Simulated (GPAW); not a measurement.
# NbRu (P4/mmm) in GPAW: further runs

The runs below take NbRu through single point, with RPBE, LDA.

Everything below comes from runs of GPAW 26.7.0. Logs are shortened: lines on timing, memory, paths and dates and some standing lists are left out, and cuts for length are marked. The log counts tension as positive stress, the text compression.

### 1 The crystal as given

The structure is tetragonal, space group P4/mmm (No. 123). Conventional cell: a = 3.000 Å, b = 3.000 Å, c = 3.380 Å, α = 90.00°, β = 90.00°, γ = 90.00°. Ru (site symmetry 4/mmm) has 8 Nb at 2.71 Å and 4 Ru at 3.00 Å as nearest neighbours. Around Nb (site symmetry 4/mmm) lie 8 Ru at 2.71 Å and 4 Nb at 3.00 Å.

### 2 Single point, RPBE

The input, run.py:

```python
from ase.dft.bandgap import bandgap
from ase.io import read, write
from ase.units import Bohr, GPa
from gpaw import GPAW, PW
from gpaw.elf import elf_from_dft_calculation

atoms = read('POSCAR')

calc = GPAW(mode=PW(600),
            xc='RPBE',
            kpts={'size': (9, 9, 8), 'gamma': True},
            occupations={'name': 'methfessel-paxton', 'order': 0, 'width': 0.1},
            nbands=28,
            convergence={'density': 1e-05, 'energy': 1e-05},
            maxiter=150,
            txt='gpaw.txt')
atoms.calc = calc
energy = atoms.get_potential_energy()
forces = atoms.get_forces()
stress = atoms.get_stress()
calc.write('gs.gpw')
write('result.traj', atoms)
print(f'Energy: {energy:.6f} eV')
print('Forces (eV/A):')
print(forces.round(4))
print('Stress (GPa):', (stress / GPa).round(3))
print('Fermi level:', round(calc.get_fermi_level(), 4), 'eV')
print(f'Gap: {bandgap(calc)[0]:.4f} eV, direct: {bandgap(calc, direct=True)[0]:.4f} eV')

# fields on the real-space grid
write('density.cube', atoms, data=calc.get_pseudo_density() * Bohr**3)
write('potential.cube', atoms, data=calc.get_electrostatic_potential())
write('elf.cube', atoms, data=elf_from_dft_calculation(calc).data)
```

The input, POSCAR:

```
NbRu
1.0
    3.0000000000      0.0000000000      0.0000000000
    0.0000000000      3.0000000000      0.0000000000
    0.0000000000      0.0000000000      3.3800000000
Ru Nb
1 1
Direct
    0.5000000000      0.5000000000      0.5000000000
    0.0000000000      0.0000000000      0.0000000000
```

Potentials or basis: the program's PAW data sets (release 1.2.1) made for this functional, pw.

Command:

```console
$ OMP_NUM_THREADS=1 python run.py
```

gpaw.txt:

```text
__  _  _
 | _ |_)|_||  |
 |__||  | ||/\| - 26.7.0

Input parameters:
  mode=PW(ecut=600.0),
  convergence={'density': 1e-05, 'energy': 1e-05},
  kpts=MonkhorstPack(size=(9, 9, 8), gamma=True),
  maxiter=150,
  nbands=28,
  occupations=Occupations(name='methfessel-paxton', order=0, width=0.1),
  xc=XC(name='RPBE')

Diagonalizing LCAO Hamiltonian
Converting LCAO to pw mode
   .------.
  /|      |
 * |      |
 | | Ru   |
 | .------.
 |/      /
 Nb-----*

Atoms  # Å, Bohr magnetons
|   | symbol |        x |        y |        z |    initial magnetic moments |
|---|--------|----------|----------|----------|-----------------------------|
| 0 |     Ru | 1.500000 | 1.500000 | 1.690000 | ( 0.0000,  0.0000,  0.0000) |
| 1 |     Nb | 0.000000 | 0.000000 | 0.000000 | ( 0.0000,  0.0000,  0.0000) |

Unit cell  # Å
| periodic |        x |        y |        z |  lengths |    angles |
|----------|----------|----------|----------|----------|-----------|
|      yes | 3.000000 | 0.000000 | 0.000000 | 3.000000 | 90.000000 |
|      yes | 0.000000 | 3.000000 | 0.000000 | 3.000000 | 90.000000 |
|      yes | 0.000000 | 0.000000 | 3.380000 | 3.380000 | 90.000000 |

Number of symmetries: 16
Symmetry operations  # r_c * U_cc + t_c -> r_c
|    | kind |            matrix            |
|----|------|------------------------------|
|  0 |  E   |  1, 0, 0,  0, 1, 0,  0, 0, 1 |
|  1 |  σ   |  1, 0, 0,  0, 1, 0,  0, 0,-1 |
|  2 |  σ   |  1, 0, 0,  0,-1, 0,  0, 0, 1 |
|  3 |  C2  |  1, 0, 0,  0,-1, 0,  0, 0,-1 |
|  4 |  σ   |  0, 1, 0,  1, 0, 0,  0, 0, 1 |
|  5 |  C2  |  0, 1, 0,  1, 0, 0,  0, 0,-1 |
|  6 |  C4  |  0, 1, 0, -1, 0, 0,  0, 0, 1 |
|  7 |  S4  |  0, 1, 0, -1, 0, 0,  0, 0,-1 |
|  8 |  C4  |  0,-1, 0,  1, 0, 0,  0, 0, 1 |
|  9 |  S4  |  0,-1, 0,  1, 0, 0,  0, 0,-1 |
| 10 |  σ   |  0,-1, 0, -1, 0, 0,  0, 0, 1 |
| 11 |  C2  |  0,-1, 0, -1, 0, 0,  0, 0,-1 |
| 12 |  σ   | -1, 0, 0,  0, 1, 0,  0, 0, 1 |
| 13 |  C2  | -1, 0, 0,  0, 1, 0,  0, 0,-1 |
| 14 |  C2  | -1, 0, 0,  0,-1, 0,  0, 0, 1 |
| 15 |  i   | -1, 0, 0,  0,-1, 0,  0, 0,-1 |

BZ-sampling:
  Number of BZ points: 648
  Number of IBZ points: 75

  Monkhorst-Pack size: [9, 9, 8]
  Monkhorst-Pack shift: [0.0, 0.0, 0.0625]

K-points  # in reciprocal-cell coordinates
|     |                                coordinates |     weight |
|-----|--------------------------------------------|------------|
|   0 | (  0.00000000,   0.00000000,   0.00000000) | 0.00154321 |
|   1 | (  0.00000000,   0.00000000,   0.12500000) | 0.00308642 |
|   2 | (  0.00000000,   0.00000000,   0.25000000) | 0.00308642 |
|   3 | (  0.00000000,   0.00000000,   0.37500000) | 0.00308642 |
|   4 | (  0.00000000,   0.00000000,   0.50000000) | 0.00154321 |
|   5 | (  0.11111111,   0.00000000,   0.00000000) | 0.00617284 |
|   6 | (  0.11111111,   0.00000000,   0.12500000) | 0.01234568 |
|   7 | (  0.11111111,   0.00000000,   0.25000000) | 0.01234568 |
|   8 | (  0.11111111,   0.00000000,   0.37500000) | 0.01234568 |
|   9 | (  0.11111111,   0.00000000,   0.50000000) | 0.00617284 |
| ... |                                            |            |
|  74 | (  0.44444444,   0.44444444,   0.50000000) | 0.00617284 |

Plane wave coefficients: 1037
Cutoff: 600.0 eV

Spin-components: 1 (collinear spins)
Bands:           28
Projectors:      12
Spin-degeneracy: 2
Datatype:        complex128

Parallelization:
  kpt:    1
  domain: 1
  band:   1

Density:
  Valence electrons: 29.0
  Components: 1
  Grid points: [18 18 20]
  Charge: 0.0  # |e|

Potential:
  Grid points: [18 18 20]

species:
  Ru:
    name:    Ruthenium
    Z:       44.0
    valence: 16
    core:    28
    charge:  0.0  # [|e|]
    compensation charges:
      type: gauss
      rc: 0.39  # [Å]
      lmax: 2
    cutoffs:
      filter: 2.16  # [Å]
      core: 1.30  # [Å]
    projectors
    | kind |    occ | energy [eV] | rcut [Å] |
    |------|--------|-------------|----------|
    |   4s |  2.000 |     -76.255 |    1.281 |
    |   5s |  1.000 |      -4.126 |    1.281 |
    |   4p |  6.000 |     -46.371 |    1.286 |
    |   5p |  0.000 |      -0.913 |    1.286 |
    |   4d |  7.000 |      -5.146 |    1.254 |
    |    d |        |      22.066 |    1.254 |

    Using partial waves for Ru as LCAO basis

  Nb:
    name:    Niobium
    Z:       41.0
    valence: 13
    core:    28
    charge:  0.0  # [|e|]
    compensation charges:
      type: gauss
      rc: 0.40  # [Å]
      lmax: 2
    cutoffs:
      filter: 2.35  # [Å]
      core: 1.51  # [Å]
    projectors
    | kind |    occ | energy [eV] | rcut [Å] |
    |------|--------|-------------|----------|
    |   4s |  2.000 |     -58.319 |    1.323 |
    |   5s |  1.000 |      -3.888 |    1.323 |
    |   4p |  6.000 |     -34.497 |    1.323 |
    |   5p |  0.000 |      -1.100 |    1.323 |
    |   4d |  4.000 |      -2.990 |    1.244 |
    |    d |        |      24.222 |    1.244 |

    Using partial waves for Nb as LCAO basis

Reference energy: -227166.623889  # eV

eigensolver:
  PPCG
  Converge bands: occupied
  niter=2

density mixing:
  MSR1-Mixer
  Pratt-step length: 0.05
  Maximum mixing coefficient: 0.75
  Old densities: 10
  SVD Regularization: 0.005
  Good broyden scale: 1.0
  Trust region scale: 1.0
  Backstep threshold: 4.0
  History deletion threshold: 6.0
  Fourier metric: weight=20.0, sigma=0.015

occupation numbers:
  Methfessel-Paxton:
    width: 0.1000  # eV
    order: 0

poisson solver:
  ecut: 4800.0  # eV

xc functional:
  name: RPBE with 2 nearest neighbor stencil

convergence criteria:
- Maximum integral of absolute [dens]ity change: 1e-05 electrons / valence electron
- Maximum [total energy] change in last 3 cyles: 1e-05 eV / valence electron
- Maximum integral of absolute [eigenst]ate change: 4e-08 eV^2 / valence electron
maximum number of iterations: 150

SCF iterations
|iter     | |      energy | eigst |  dens |
|---------|-|-------------|-------|-------|
|iter:   1| |  -20.277847 | +0.15 |       |
|iter:   2| |  -20.037958 | -2.59 | -1.05 |
|iter:   3| |  -18.940235 | -1.54 | -1.09 |
|iter:   4| |  -18.976837 | -3.01 | -1.82 |
|iter:   5| |  -18.935683 | -3.50 | -1.79 |
|iter:   6| |  -18.936359 | -3.94 | -2.17 |
|iter:   7| |  -18.936373 | -5.94 | -3.41 |
|iter:   8| |  -18.936383c| -6.89 | -3.81 |
|iter:   9| |  -18.936385c| -7.79c| -4.33 |
|iter:  10| |  -18.936386c| -8.51c| -5.19c|

Converged in 10 steps
Energy contributions relative to reference atoms: (reference = -227166.623889)

Energy contributions:
  Kinetic:           4.917763
  Coulomb:         -12.078838
  Zero:             -0.258202
  External:          0.000000
  Xc:              -11.508195
  Entropy:          -0.017829
  Spinorbit:         0.000000
  ----------------------------
  Free energy:     -18.945300
  Extrapolated:    -18.936386

dipole moment: (-10.982559, -10.982559, -12.373683)  # |e|*Ang

Fermi level: 13.461
Eigenvalues  # (at kpt = [0.000, 0.000, 0.000])
| band index |      eig [eV] | occ [0-2] |
|------------|---------------|-----------|
|          0 |       -59.394 |     2.000 |
|        ... |               |           |
|          6 |       -17.687 |     2.000 |
|          7 |       -17.687 |     2.000 |
|          8 |         6.037 |     2.000 |
|          9 |         7.567 |     2.000 |
|         10 |         7.841 |     2.000 |
|         11 |        11.108 |     2.000 |
|         12 |        11.108 |     2.000 |
|         13 |        12.121 |     2.000 |
|         14 |        13.697 |     0.001 |
|         15 |        15.157 |     0.000 |
|         16 |        17.265 |     0.000 |
|         17 |        17.460 |     0.000 |
|         18 |        17.460 |     0.000 |
|         19 |        20.486 |     0.000 |
|         20 |        23.669 |     0.000 |
|         21 |        23.669 |     0.000 |
|        ... |               |           |
|         27 |        34.783 |     0.000 |

No gap
No difference between direct/indirect transitions

Forces  # eV/Ang
|        x |        y |       z |
|----------|----------|---------|
| -0.00000 | -0.00000 | 0.00000 |  # Ru   0
| -0.00000 |  0.00000 | 0.00000 |  # Nb   1

Stress tensor  # eV/Ang^3
|         x |         y |         z |
|-----------|-----------|-----------|
| -0.103853 |  0.000000 |  0.000000 |
|  0.000000 | -0.103853 |  0.000000 |
|  0.000000 |  0.000000 | -0.090430 |

# Writing to gs.gpw (mode='')
```

Wall time 40 s (1 thread of Arm Neoverse V1, shared host); peak memory 0.18 GiB.

What came out:

| Quantity | Value |
| --- | --- |
| Free energy | -18.9453 eV |
| Pressure | 15.9 GPa |
| Band gap on the k mesh | none (metal or under the smearing width) |

Caveat: so large a pressure means that the cell lies far from this level's equilibrium, or that cutoff or potentials fall short.

### 3 Single point, LDA

The input, run.py:

```python
from ase.dft.bandgap import bandgap
from ase.io import read, write
from ase.units import GPa
from gpaw import GPAW, PW

atoms = read('NbRu.xyz')

calc = GPAW(mode=PW(600),
            xc='LDA',
            kpts={'size': (9, 9, 8), 'gamma': True},
            occupations={'name': 'methfessel-paxton', 'order': 0, 'width': 0.02},
            nbands=28,
            convergence={'density': 1e-05, 'energy': 1e-05},
            maxiter=150,
            txt='gpaw.txt')
atoms.calc = calc
energy = atoms.get_potential_energy()
forces = atoms.get_forces()
stress = atoms.get_stress()
calc.write('gs.gpw')
write('result.traj', atoms)
print(f'Energy: {energy:.6f} eV')
print('Forces (eV/A):')
print(forces.round(4))
print('Stress (GPa):', (stress / GPa).round(3))
print('Fermi level:', round(calc.get_fermi_level(), 4), 'eV')
print(f'Gap: {bandgap(calc)[0]:.4f} eV, direct: {bandgap(calc, direct=True)[0]:.4f} eV')
```

The input, NbRu.xyz:

```xyz
2
Lattice="3.0000000000 0.0000000000 0.0000000000 0.0000000000 3.0000000000 0.0000000000 0.0000000000 0.0000000000 3.3800000000" Properties=species:S:1:pos:R:3 pbc="T T T"
Ru     1.5000000000      1.5000000000      1.6900000000
Nb     0.0000000000      0.0000000000      0.0000000000
```

Potentials or basis: the program's PAW data sets (release 1.2.1) made for this functional, pw.

Command:

```console
$ OMP_NUM_THREADS=1 python run.py
```

Wall time 40 s (1 thread of Arm Neoverse V1, shared host); peak memory 0.18 GiB.

The run converged. Its results:

* Free energy: -22.7578 eV
* Pressure: -1.9 GPa
* Band gap on the k mesh: none (metal or under the smearing width)

Stress tensor (GPa, compression positive):
```
-1.45  0.00  0.00
 0.00 -1.45  0.00
 0.00  0.00 -2.84
```

Levels at points of the mesh, in eV from the Fermi level:
| k point | band 11 | band 12 | band 13 | band 14 | band 15 | band 16 | band 17 | band 18 |
| --- | --- | --- | --- | --- | --- | --- | --- | --- |
| (0.00, 0.00, 0.00) | -5.63 | -2.35 | -2.35 | -1.32 | 0.24 | 1.71 | 3.84 | 4.07 |
| (0.00, 0.00, 0.50) | -3.94 | -2.64 | -1.62 | -1.62 | -0.62 | 0.16 | 0.63 | 0.63 |
